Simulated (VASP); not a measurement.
Here is a VASP 6.6.1 calculation.

File POSCAR:

```
AgI
1.0
    4.5794489200      0.0000000000      0.0000000000
    0.0000000000      4.5794489200      0.0000000000
    0.0000000000      0.0000000000      5.9992780600
I Ag
2 2
Direct
    0.5000000000      0.0000000000      0.3000000000
    0.0000000000      0.5000000000      0.7000000000
    0.0000000000      0.0000000000      0.0000000000
    0.5000000000      0.5000000000      0.0000000000
```

The input INCAR.step1:

```
SYSTEM = AgI
  PREC = Accurate
  ENCUT = 520
  ISMEAR = -1
  SIGMA = 0.0621
  LREAL = .False.
  LASPH = .True.
  NELM = 100
  NBANDS = 26
  GGA = PE
  ALGO = Normal
  EDIFF = 1E-4
  LWAVE = .True.
  LCHARG = .False.
```

File INCAR.step2:

```
SYSTEM = AgI
  PREC = Accurate
  ENCUT = 520
  EDIFF = 1E-6
  ISMEAR = -1
  SIGMA = 0.0621
  LREAL = .False.
  LASPH = .True.
  NELM = 100
  ALGO = Normal
  ISIF = 2
  LWAVE = .False.
  LCHARG = .True.
  METAGGA = R2SCAN
  LMIXTAU = .True.
  LELF = .True.
  LVHAR = .True.
  NBANDS = 26
  ISTART = 1
```

File KPOINTS:

```
regular mesh
0
Gamma
  6 6 5
  0 0 0
```

Potentials or basis: VASP PAW PBE potentials, release 64 (I, Ag).

Command:

```console
$ cat potpaw_PBE.64/I/POTCAR potpaw_PBE.64/Ag/POTCAR > POTCAR
$ cp INCAR.step1 INCAR
$ mpirun -np 1 vasp_std > vasp.out
$ cp INCAR.step2 INCAR
$ mpirun -np 1 vasp_std > vasp.out
```

Question: What does it give for the largest force?

Answer: 0.244 eV/Å.

Question: Estimate the band gap on the k mesh.

Answer: 1.72 eV, direct.

Question: Estimate the pressure.

Answer: -0.1 GPa.

Forces in eV/Å, atoms in the order of the input:
```
I    0.000  0.000 -0.244
I    0.000  0.000  0.244
Ag   0.000  0.000  0.000
Ag   0.000  0.000  0.000
```

Caveat: the PAW data sets were made with another functional, which shifts forces and pressure a little; spin-orbit coupling is left out, which moves the levels of the heavy elements. r2SCAN opens gaps a little over a GGA but as a rule still falls short of measured ones.

Time and hardware: the r2SCAN single point behind this (4 atoms in its input) needed 2.7 min (wall time) on one MPI rank of Intel Xeon Platinum 8488C (Sapphire Rapids). The host was shared with other jobs, which can slow a run.
